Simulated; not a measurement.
## ZrB: zone-centre modes under pressure

ZrB, Fm-3m, a = 4.907 Å. The structure is a COD entry; whether it is the stable form wasn't checked. The program: PBE, PAW, 420 eV, Γ-centred 14×14×14 mesh on 2 atoms, Fermi-Dirac smearing 0.15 eV; no spin polarisation. Cell and atoms are relaxed at each pressure with the symmetry kept; optical modes at Γ by linear response, in cm⁻¹, the highest.

```tsv
P (GPa)	V (Å³/atom)	ω1
0	14.765	427.3
8	14.101	458.0
25	13.047	?
```

Get the mode's Grüneisen parameter γ = −d ln ω/d ln V from the other rows and predict the missing frequency.

ln(V/V0) = 0.0000, -0.0460, -0.1237; a line through ln(ω/ω0) of the 2 known rows gives ω1: γ = 1.508, predicted 514.9, computed 509.7. The miss is 1.0 %: γ isn't constant over this range. In a metal these frequencies hang on the mesh and smearing.

The mesh isn't the same in all rows (14×14×14, 16×16×16).

Run times: 3 timed runs behind this (PBE phonon) needed 21 to 22 s of wall time each, on one thread of Arm Neoverse V2 or Intel Xeon Platinum 8488C (Sapphire Rapids). The hosts were shared with other jobs. The program was a development build.
